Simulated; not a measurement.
# Yttrium, dhcp under PBE: ground state and equation of state

Aim: take yttrium in the dhcp structure, relax it, solve it on a dense k-mesh, then scale the cell to 7 volumes from 88 to 112 % of the relaxed one and try a fit of the equation of state. The start is ferromagnetic. The k-meshes are 10×10×3 for the relaxation; 13×13×4 for the dense run; 13×13×4 for the volumes.

Method: DFT PBE, plane waves (420 eV) with PAW, scalar-relativistic.

## 1. The starting structure

The structure is hexagonal, space group P6_3/mmc (No. 194). The conventional cell has a = 3.601 Å, b = 3.601 Å, c = 11.760 Å, α = 90.00°, β = 90.00°, γ = 120.00°. Y (site symmetry -3m) has 12 Y at 3.60 Å as nearest neighbours. Y (site symmetry -6m2) is surrounded by 12 Y at 3.60 Å.

As a file:

```
CELL_PARAMETERS angstrom
3.60075 0.00000 0.00000
-1.80038 3.11834 0.00000
0.00000 0.00000 11.76006
ATOMIC_POSITIONS crystal
Y 0.00000 0.00000 0.00000
Y 0.00000 0.00000 0.50000
Y 0.33333 0.66667 0.25000
Y 0.66667 0.33333 0.75000
```

The atoms start with moments of +1 ×4 μB.

## 2. Geometry optimisation

Input file input.yaml:

```yaml
crystal:
  lattice:
    - [3.600754646, 0.0, 0.0]
    - [-1.800377323, 3.1183449962, 0.0]
    - [0.0, 0.0, 11.7600646738]
  atoms:
    - { symbol: "Y", position: [0.0, 0.0, 0.0], spin: 1.0 }
    - { symbol: "Y", position: [0.0, 0.0, 0.5], spin: 1.0 }
    - { symbol: "Y", position: [0.3333333333, 0.6666666667, 0.25], spin: 1.0 }
    - { symbol: "Y", position: [0.6666666667, 0.3333333333, 0.75], spin: 1.0 }
hamiltonian:
  xc: pbe
  pseudopotentials:
    kind: paw
    paw:
      "Y": "pseudopotentials/Y.paw"
basis:
  ecutwfc: 420
  fft_grid_basis: typed
kpoints:
  mp_grid: { grid: [10, 10, 3], shift: [0, 0, 0] }
magnetization:
  spin_polarized: true
scf:
  occupations: { method: fermi_dirac, width: 0.05 }
relax:
  max_steps: 60
  f_tol: 0.01
  cell: {}
```

Further steps of the session: Single point on a dense mesh; At 88 % of the relaxed volume; At 92 % of the relaxed volume; At 96 % of the relaxed volume; At 100 % of the relaxed volume; At 104 % of the relaxed volume; At 108 % of the relaxed volume; At 112 % of the relaxed volume.

Q: Predict the outcome of this session. Wanted: space group; conventional cell; volume; shortest distance; gap on the mesh; magnetic state; relative to hcp; V₀, B₀, B₀′.

The runs gave:

```
                      quantity                                    value
space group (spins left aside)                       P6_3/mmc (No. 194)
             conventional cell  a = 3.602 Å, c = 11.553 Å (c/a = 3.208)
                        volume                           32.451 Å³/atom
             shortest distance                                  3.559 Å
               gap on the mesh             none (levels filled in part)
                magnetic state                             non-magnetic
               relative to hcp                             +10 meV/atom
                   V₀, B₀, B₀′              32.443 Å³/atom, 40 GPa, 3.2
```

What this shows: The relaxation shrank the cell by 1.7 % in volume. Against the reference form of yttrium (hcp, computed apart with the same settings) it stands 10 meV/atom higher. The starting moments do not survive. Levels at the Fermi energy are filled in part, as in a metal. B₀ comes out at 40 GPa; letting shape and positions relax at each volume could only lower it. The symmetry was held, so the structure may be unstable against distortions that break it.

**Sources of the measured values.**

The stable form of yttrium under ordinary conditions is the hcp α phase. Its hexagonal cell is given in a reference work as a = 3.65 Å and c = 5.73 Å [3]. A measurement on yttrium foil by EXAFS at the Y K-edge gives a first-shell Y–Y distance of 3.61 ± 0.01 Å, fitted as one shell of 12 neighbours [7]. In the hcp cell these are six neighbours at the distance a and six slightly closer ones, so the fitted distance is an average over the two sets and agrees with the cell.

The energy needed to separate the crystal into atoms comes from reference works. One gives 100.49 kcal/mol at 0 K and 100.7 kcal/mol at 298.15 K [2]; the difference of about 0.2 kcal/mol reflects the larger heat content of the gas. The formation enthalpy of the atomic gas is also given as 421.3 kJ/mol [1], which matches the room-temperature value. Cohesive energies are listed as 4.37 eV/atom at 0 K, relative to neutral ground-state atoms [5], and as 100.8 kcal/mol [6]; these are the same value in different units. A static calculation leaves out the zero-point motion of the crystal, and its cohesive energy should therefore be compared with the 0 K value raised by roughly 0.02 eV/atom.

The standard entropy at 298 K is 44.4 J/(mol K) [4]. The transition from the α phase to the bcc β phase, which takes place on heating shortly below the melting point, has a compiled enthalpy of 4.99 kJ/mol [4], also given as 5.0 kJ/mol [11].

The compiled densities are 4.47 g/cm³ [10], 4.457 g/cm³ [8] and 4.478 g/cm³ [9]. The first is the usual value and agrees with the cell above; the other two are slightly off, one low and one high.

Sources

[1] a printed reference work, on standard thermodynamic data of minerals and elements
[2] a printed reference work, on thermochemical properties of yttrium and zinc compounds
[3] a printed reference work, on periodic table of element crystal structure data
[4] a printed reference work, on thermodynamic properties of rare-earth metals
[5] a printed reference work, on covalent crystals and cohesive energies of elements
[6] a printed reference work, on crystal bonding, cohesive energies and elasticity of elements
[7] "Local Environment of Sc and Y Dopant Ions in Aluminum Nitride Thin Films" (2024, doi:10.1021/acsaelm.3c01390)
[8] a printed reference work, on nodularising agents and rare earths for cast iron
[9] a printed reference work, on physical and magnetic constants of rare-earth metals
[10] a printed reference work, on physical constants of elements and simple compounds
[11] a printed reference work, on enthalpies of polymorphic transitions in elements and compounds

Run times: 9 timed runs behind this (inputs of 4 atoms) needed 9.9 to 27 s of wall time each (median 13 s), on 2 threads of Arm Neoverse V2. For example: PBE equation of state (7 runs), 9.9 to 14 s each; PBE relaxation, 27 s. Launch command: `dft run input.yaml --threads 2 --pin off --max-ram 6144MiB --backend cpu --events-out ev --progress --plain --runs-dir out`. This isn't a like-for-like benchmark. The hosts were shared, and the program was a development build.
